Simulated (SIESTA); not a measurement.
# TiNi under changes of volume

One of the cells (13.606 Å³/atom); the others are scaled copies at fixed shape and fractional positions:

```
CELL_PARAMETERS angstrom
3.00786 0.00000 0.00000
0.00000 3.00786 0.00000
0.00000 0.00000 3.00786
ATOMIC_POSITIONS crystal
Ni 0.00000 0.00000 0.00000
Ti 0.50000 0.50000 0.50000
```

The cell comes from a database or a generator and needn't be the stable form of this composition.

```yaml
Program: SIESTA 5.4.2
Functional: PBE
Potentials_or_basis: PseudoDojo 0.4 standard (PBE files)
Basis: DZP (energy shift 0.002 Ry)
Grid_cutoff: 800 Ry
Energy_shift: 0.002 Ry
k_mesh: 9 × 9 × 9
Occupations: fermi-dirac, width 0.05 eV
Spin: collinear spin, ferromagnetic start
Starting_moments: "[1.0, 1.0] μB"
```

| volume (Å³/atom) | energy over the lowest point (meV/atom) | pressure (GPa) |
| --- | --- | --- |
| 12.539 | ? | ? |
| 12.806 | 23.95 | 10.6 |
| 13.073 | 10.06 | 6.5 |
| 13.606 | 0.00 | -0.3 |
| 13.873 | 3.70 | -3.8 |
| 14.140 | 12.28 | -6.2 |

Problem. What does the run at 12.539 Å³/atom give?

Solution. Energy over the lowest point 45.62 meV/atom; pressure 15.8 GPa.

Worked out: A Birch-Murnaghan fit of order 3 (a polynomial in V^(-2/3)) to the other rows has its minimum at 13.57 Å³/atom with B0 = V·E''(V) = 170 GPa (rough, since the energies scatter). It gives 44.31 meV/atom at 12.539 Å³/atom, against the run's 45.62, and -dE/dV = 14.2 GPa, against 15.8.

Energies are extrapolated to zero smearing.

Caveats: semicore shells carry a single zeta, which can move pressures by several GPa and volumes by a few percent; the basis of atomic orbitals isn't converged, which shifts pressures, moduli and gaps.

Time and hardware: 6 timed runs behind this (PBE single point; inputs of 2 atoms) took 4.6 to 7.1 min of wall time each (median 4.9 min), on one thread of Arm Neoverse V1. Launch command of the longest: `siesta < TiNi.fdf > TiNi.out 2>&1`. The hosts were shared with other jobs, which can slow a run.
